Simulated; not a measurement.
An 8-atom cell of TiS3 from a published structure at its r2SCAN+rVV10 geometry, run at 3 levels of theory. Spin-unpolarised calculation; the starting structure is a published one, and the numbers are computed.

The r2SCAN input:
```yaml
crystal:
  lattice:
    - [4.9964462496, 0.0, 0.008175289]
    - [0.0, 3.4030846358, 0.0]
    - [-1.1565838933, 0.0, 8.7403398519]
  atoms:
    - { symbol: Ti, position: [0.2845265679, 0.25, 0.1523847514] }
    - { symbol: Ti, position: [0.7154734321, 0.75, 0.8476152486] }
    - { symbol: S, position: [0.4706615235, 0.25, 0.6779756664] }
    - { symbol: S, position: [0.5293384765, 0.75, 0.3220243336] }
    - { symbol: S, position: [0.7618575027, 0.25, 0.0500769761] }
    - { symbol: S, position: [0.2381424973, 0.75, 0.9499230239] }
    - { symbol: S, position: [0.8772581456, 0.25, 0.6746777104] }
    - { symbol: S, position: [0.1227418544, 0.75, 0.3253222896] }
kpoints:
  mp_grid: { grid: [6, 8, 4] }
  band_path:
    path:
      - [0.0, 0.0, 0.0]
      - [0.0, 0.5, 0.0]
      - [0.0, 0.5, 0.5]
      - [0.0, 0.0, 0.5]
      - [-0.5, 0.0, 0.5]
      - [-0.5, 0.5, 0.5]
      - [-0.5, 0.5, 0.0]
      - [-0.5, 0.0, 0.0]
    npoints: 1
hamiltonian:
  xc: r2scan
scf:
  occupations: { method: fixed }
  n_extra_bands: 6
output:
  forces: true
  stress: true
  eigenvalues: true
```

Main results, then, where recorded, the levels near the gap in eV from the Fermi energy (columns number the bands from 0), one row a point of the path (Γ, Z, D, B, A, E, C₂, Y₂):
```
Crystal: 8 atoms, lattice volume = 148.647 Å³
Symmetry: 4 space group operations
Space group: P21/m (ITA 11)
```
```
Basis set: ecut = 500 eV, 3775 PW (Γ)
Bands: 36, of which v1, the nominal top of the filled ones, is band 30 counted from 1 (29 counted from 0)
k-points: 70 of 192
Free energy (F): -10452.701831 eV
Fermi energy:    7.750297 eV
--- Forces (eV/Å), atoms counted from 1 ---
  atom   1  Ti      0.00206      0.00000      0.00164
  atom   2  Ti    -0.00206      0.00000    -0.00164
  atom   3  S       0.06641      0.00000      0.01993
  atom   4  S     -0.06641      0.00000    -0.01993
  atom   5  S       0.00155      0.00000    -0.01436
  atom   6  S     -0.00155      0.00000      0.01436
  atom   7  S     -0.06245      0.00000      0.01818
  atom   8  S       0.06245      0.00000    -0.01818
--- Stress (GPa, compression-positive) ---
        0.832829       0.000000      -0.006141
        0.000000       1.046093       0.000000
       -0.006141       0.000000       1.049054
  P = ⅓ Tr σ = 0.9760 GPa (9.760 kbar)
```
```tsv
band_27	band_28	band_29	band_30	band_31	band_32
-0.549	-0.219	0.000	0.621	0.869	2.312
-2.388	-1.201	-1.201	2.123	2.123	2.150
-2.434	-1.201	-1.201	2.123	2.123	2.154
-0.559	-0.291	-0.020	0.495	1.027	2.312
-0.969	-0.496	-0.481	0.773	0.881	1.253
-1.913	-1.538	-1.538	1.460	1.460	2.131
-1.922	-1.488	-1.488	1.443	1.443	2.085
-0.609	-0.457	-0.390	0.796	0.942	1.191
```

r2SCAN gives an indirect gap of 0.50 eV, from Γ to B; the least direct gap is 0.51 eV at B. Least and direct gap differ so little that the kind isn't settled.

Q: In the first input these blocks are replaced (the band path and keys that only write files left aside):
```yaml
kpoints:
  mp_grid: { grid: [4, 4, 2] }
hamiltonian:
  xc: hse06
```
What comes out?

A:
```
Basis set: ecut = 420 eV, 2897 PW (Γ)
Bands: 36, of which v1, the nominal top of the filled ones, is band 30 counted from 1 (29 counted from 0)
k-points: 18 of 32
Exchange kernel: α = 0.2500, screened, ω = 0.2079 Å⁻¹, Wigner–Seitz truncation, v(0) = 1032.5777 eV·Å³, q-mesh 4×4×2
hybrid outer 1: dexx = +5.393e-2 eV, tail = 1.04e-4 eV
hybrid outer 2: dexx = +6.900e-6 eV, tail = 4.74e-8 eV, Δε = 2.64e-3 eV, ΔF = 3.96e-3 eV/Å
Free energy (F): -10421.781501 eV
Fermi energy:    7.510367 eV
--- Forces (eV/Å), atoms counted from 1 ---
  atom   1  Ti      0.00404      0.00000      0.03622
  atom   2  Ti    -0.00404      0.00000    -0.03622
  atom   3  S       0.27184      0.00000      0.22453
  atom   4  S     -0.27184      0.00000    -0.22453
  atom   5  S     -0.00025      0.00000    -0.16985
  atom   6  S       0.00025      0.00000      0.16985
  atom   7  S     -0.26413      0.00000      0.22839
  atom   8  S       0.26413      0.00000    -0.22839
--- Stress (GPa, compression-positive) ---
       -0.942769       0.000000       0.006370
        0.000000      -0.118452       0.000000
        0.006370       0.000000      -0.654025
  P = ⅓ Tr σ = -0.5717 GPa (-5.717 kbar)
```
```tsv
band_27	band_28	band_29	band_30	band_31	band_32
-0.680	-0.254	0.000	1.203	1.537	2.963
-2.645	-1.389	-1.389	2.766	2.766	3.056
-2.682	-1.391	-1.391	2.771	2.771	3.063
-0.691	-0.327	-0.021	1.085	1.687	2.958
-1.109	-0.595	-0.581	1.389	1.499	1.838
-2.090	-1.719	-1.719	2.053	2.053	2.737
-2.077	-1.689	-1.689	2.032	2.032	2.677
-0.715	-0.556	-0.485	1.417	1.574	1.765
```
With HSE06 the valence top lies at Γ and the conduction bottom at B, 1.08 eV higher; the smallest vertical gap, at B, is 1.11 eV. With the atoms held, the mean pressure is -0.6 GPa (compression positive). (The program warns that its thresholds are loose for a hybrid's stress.)

Q: In the first input these blocks are replaced (the band path and keys that only write files left aside):
```yaml
kpoints:
  mp_grid: { grid: [4, 4, 2] }
hamiltonian:
  xc: hf
```
What comes out?

A:
```
Basis set: ecut = 420 eV, 2897 PW (Γ)
Bands: 36, of which v1, the nominal top of the filled ones, is band 30 counted from 1 (29 counted from 0)
k-points: 18 of 32
hybrid outer 1: dexx = +4.268e0 eV, tail = 2.76e-2 eV
hybrid outer 2: dexx = +2.783e-3 eV, tail = 1.76e-4 eV, Δε = 4.28e-2 eV, ΔF = 1.78e-1 eV/Å
hybrid outer 3: dexx = +8.148e-5 eV, tail = 3.61e-6 eV, Δε = 1.26e-2 eV, ΔF = 9.35e-3 eV/Å
hybrid outer 4: dexx = +2.364e-7 eV, tail = 3.10e-8 eV, Δε = 2.41e-4 eV, ΔF = 1.10e-3 eV/Å
Free energy (F): -10282.972944 eV
Fermi energy:    5.752491 eV
--- Forces (eV/Å), atoms counted from 1 ---
  atom   1  Ti    -0.00628      0.00000      0.24611
  atom   2  Ti      0.00628      0.00000    -0.24611
  atom   3  S       0.79856      0.00000      0.10226
  atom   4  S     -0.79856      0.00000    -0.10226
  atom   5  S       0.00226      0.00000    -0.46853
  atom   6  S     -0.00226      0.00000      0.46853
  atom   7  S     -0.78410      0.00000      0.10753
  atom   8  S       0.78410      0.00000    -0.10753
--- Stress (GPa, compression-positive) ---
        5.466528       0.000000      -0.012911
        0.000000       6.691484       0.000000
       -0.012911       0.000000       4.489395
  P = ⅓ Tr σ = 5.5491 GPa (55.491 kbar)
```
```tsv
band_27	band_28	band_29	band_30	band_31	band_32
-0.813	-0.521	0.000	7.443	8.104	9.255
-3.703	-1.844	-1.844	9.181	9.181	9.994
-3.691	-1.855	-1.855	9.197	9.197	9.968
-0.831	-0.590	-0.039	7.351	8.219	9.246
-1.398	-0.833	-0.798	7.637	7.771	8.145
-2.679	-2.208	-2.208	8.256	8.256	8.976
-2.616	-2.235	-2.235	8.205	8.205	8.885
-0.958	-0.802	-0.694	7.635	7.851	8.072
```
With Hartree-Fock the valence top lies at Γ and the conduction bottom at B, 7.35 eV higher; the smallest vertical gap, at B, is 7.39 eV. The mean pressure at these positions is +5.5 GPa, compression counted positive. (The program warns that its thresholds are loose for a hybrid's stress.)

The hybrids run on coarser meshes, which limits their stresses and small splittings of levels.

Totals of different functionals can't be compared.

The meshes of the hybrids are coarse, so their gaps aren't converged to the digits shown.

Run times: 6 timed runs behind this (inputs of 8 atoms) took 18 s to 3.5 min of wall time each (median 1.9 min), on 4 threads of Arm Neoverse N1. Among them: r2SCAN single point, 27 s; HSE06 single point, 2.7 min; r2SCAN+rVV10 relaxation, 2.9 min. Launch command: `dft run input.yaml --threads 4 --pin off --max-ram 7372MiB --backend cpu --events-out ev --progress --plain --runs-dir out`. This isn't a like-for-like benchmark. The hosts were shared, so the times are rough. The program was a development build.
